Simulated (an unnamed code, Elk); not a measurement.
## Bands of ScAg

```yaml
crystal:
  lattice:
    - [3.41200, 0.00000, 0.00000]
    - [0.00000, 3.41200, 0.00000]
    - [0.00000, 0.00000, 3.41200]
  atoms:
    - { symbol: Sc, position: [0.50000, 0.50000, 0.50000] }
    - { symbol: Ag, position: [0.00000, 0.00000, 0.00000] }
```

Atom numbers follow the list: Sc1, Ag2.

The cell is COD entry 1509537, as deposited and not checked against the literature; nothing was relaxed.

Theory: DFT, PBE, all-electron APW+lo, Dirac cores, scalar-relativistic bands (Elk 11.2.3 with local patches).

The runs use a Γ-centred 10×10×10 k mesh, Fermi–Dirac smearing of 0.0544 eV, R·Kmax = 8 on the mean sphere radius, lmax = 10, no spin polarisation; the unnamed code's LAPW agrees with Elk's plain run of this crystal in finding no gap (where the two part, Elk's levels and gaps are left out).

Points in fractions of the reciprocal vectors of this cell: Γ (0, 0, 0), X (0, 0.5, 0), M (0.5, 0.5, 0), R (0.5, 0.5, 0.5). The path runs Γ–X–M–Γ–R–X–R–M. Energies are in eV from the Fermi level; (×n) counts levels within 4 meV of each other, which need not be degenerate by symmetry.

Metal or insulator at this level of theory?

No gap opens: metallic or semimetallic.

Tabulate bands 13 to 19, counted from the lowest band of the run, along the path.


| k (1/Å) | point | band 13 | band 14 | band 15 | band 16 | band 17 | band 18 | band 19 |
| --- | --- | --- | --- | --- | --- | --- | --- | --- |
| 0.00 | Γ | -4.70 | -4.70 | 0.53 | 0.53 | 2.66 | 2.66 | 2.66 |
| 0.15 |  | -4.71 | -4.69 | 0.50 | 0.53 | 2.50 | 2.50 | 2.65 |
| 0.31 |  | -4.75 | -4.67 | 0.42 | 0.46 | 2.12 | 2.12 | 2.60 |
| 0.46 |  | -4.81 | -4.64 | 0.14 | 0.31 | 1.72 | 1.72 | 2.54 |
| 0.61 |  | -4.75 | -4.61 | -0.61 | 0.19 | 1.39 | 1.39 | 2.48 |
| 0.77 |  | -4.59 | -3.94 | -1.64 | 0.11 | 1.18 | 1.18 | 2.44 |
| 0.92 | X | -4.58 | -3.22 | -2.45 | 0.07 | 1.10 | 1.10 | 2.42 |
| 1.07 |  | -4.62 | -3.03 | -2.45 | 0.15 | 1.09 | 1.18 | 2.41 |
| 1.23 |  | -4.73 | -2.55 | -2.45 | 0.38 | 1.04 | 1.40 | 2.39 |
| 1.38 |  | -4.79 | -2.39 | -1.90 | 0.67 | 0.89 | 1.70 | 2.35 |
| 1.53 |  | -4.47 | -2.23 | -1.14 | 0.60 | 0.92 | 1.99 | 2.32 |
| 1.69 |  | -4.25 | -1.96 | -0.40 | 0.21 | 0.97 | 2.20 | 2.29 |
| 1.84 | M | -4.17 | -1.79 | 0.00 | 0.00 | 0.88 | 2.28 | 2.28 |
| 1.99 |  | -4.24 | -2.00 | -0.20 | 0.05 | 0.99 | 2.21 | 2.29 |
| 2.15 |  | -4.44 | -2.65 | -0.33 | 0.17 | 1.05 | 2.02 | 2.32 |
| 2.30 |  | -4.71 | -3.52 | -0.20 | 0.30 | 0.99 | 1.82 | 2.36 |
| 2.45 |  | -4.78 | -4.33 | 0.08 | 0.39 | 0.97 | 1.71 | 2.42 |
| 2.61 |  | -4.76 | -4.71 | 0.32 | 0.46 | 1.22 | 1.77 | 2.49 |
| 2.76 |  | -4.78 | -4.68 | 0.42 | 0.50 | 1.74 | 2.00 | 2.56 |
| 2.91 |  | -4.73 | -4.69 | 0.49 | 0.52 | 2.28 | 2.34 | 2.62 |
| 3.07 |  | -4.70 | -4.70 | 0.53 | 0.53 | 2.62 | 2.62 | 2.66 |
| 3.14 | Γ | -4.70 | -4.70 | 0.53 | 0.53 | 2.66 | 2.66 | 2.66 |
| 3.22 |  | -4.70 | -4.70 | 0.53 | 0.53 | 2.60 | 2.64 | 2.64 |
| 3.37 |  | -4.73 | -4.69 | 0.51 | 0.51 | 2.23 | 2.51 | 2.51 |
| 3.52 |  | -4.79 | -4.68 | 0.49 | 0.49 | 1.74 | 2.26 | 2.26 |
| 3.68 |  | -4.87 | -4.68 | 0.49 | 0.49 | 1.40 | 1.95 | 1.95 |
| 3.83 |  | -4.96 | -4.49 | 0.48 | 0.48 | 1.35 | 1.69 | 1.69 |
| 3.98 |  | -4.94 | -3.90 | 0.31 | 0.31 | 1.62 | 1.65 | 1.65 |
| 4.13 |  | -4.74 | -3.17 | -0.05 | -0.05 | 1.89 | 1.89 | 2.20 |
| 4.28 |  | -4.53 | -2.46 | -0.47 | -0.47 | 2.28 | 2.28 | 3.03 |
| 4.43 |  | -4.34 | -1.84 | -0.86 | -0.86 | 2.71 | 2.71 | 4.07 |
| 4.59 |  | -4.20 | -1.40 | -1.14 | -1.14 | 3.05 | 3.05 | 3.94 |
| 4.74 | R | -4.15 | -1.24 | -1.24 | -1.24 | 3.18 | 3.18 | 3.69 |
| 4.89 |  | -4.18 | -1.38 | -1.19 | -1.11 | 2.99 | 3.11 | 3.94 |
| 5.04 |  | -4.27 | -1.69 | -1.07 | -0.79 | 2.54 | 2.86 | 4.45 |
| 5.20 |  | -4.43 | -2.01 | -1.04 | -0.36 | 2.00 | 2.48 | 3.83 |
| 5.35 |  | -4.66 | -2.25 | -1.25 | 0.09 | 1.47 | 2.23 | 3.07 |
| 5.50 |  | -4.90 | -2.39 | -1.72 | 0.48 | 0.97 | 2.23 | 2.38 |
| 5.66 |  | -4.80 | -2.44 | -2.30 | 0.56 | 0.79 | 1.80 | 2.32 |
| 5.81 |  | -4.67 | -2.83 | -2.45 | 0.25 | 0.99 | 1.37 | 2.39 |
| 5.96 |  | -4.59 | -3.17 | -2.45 | 0.09 | 1.09 | 1.13 | 2.42 |
| 6.04 | X | -4.58 | -3.22 | -2.45 | 0.07 | 1.10 | 1.10 | 2.42 |
| 7.34 | R | -4.15 | -1.24 | -1.24 | -1.24 | 3.18 | 3.18 | 3.69 |
| 7.48 |  | -4.15 | -1.30 | -1.19 | -1.19 | 2.96 | 3.18 | 3.91 |
| 7.63 |  | -4.15 | -1.43 | -1.05 | -1.05 | 2.45 | 3.17 | 4.45 |
| 7.77 |  | -4.16 | -1.57 | -0.82 | -0.82 | 1.89 | 3.16 | 4.02 |
| 7.91 |  | -4.16 | -1.68 | -0.54 | -0.54 | 1.41 | 3.15 | 3.29 |
| 8.05 |  | -4.17 | -1.75 | -0.25 | -0.25 | 1.07 | 2.70 | 2.70 |
| 8.19 |  | -4.17 | -1.79 | -0.03 | -0.03 | 0.90 | 2.33 | 2.33 |
| 8.26 | M | -4.17 | -1.79 | 0.00 | 0.00 | 0.88 | 2.28 | 2.28 |

Wall times with 2 atoms in the input: unnamed code, 29 s on one thread (processor not recorded). Time covers all that its run computed. Some hosts were shared with other jobs. The unnamed code was a development build.
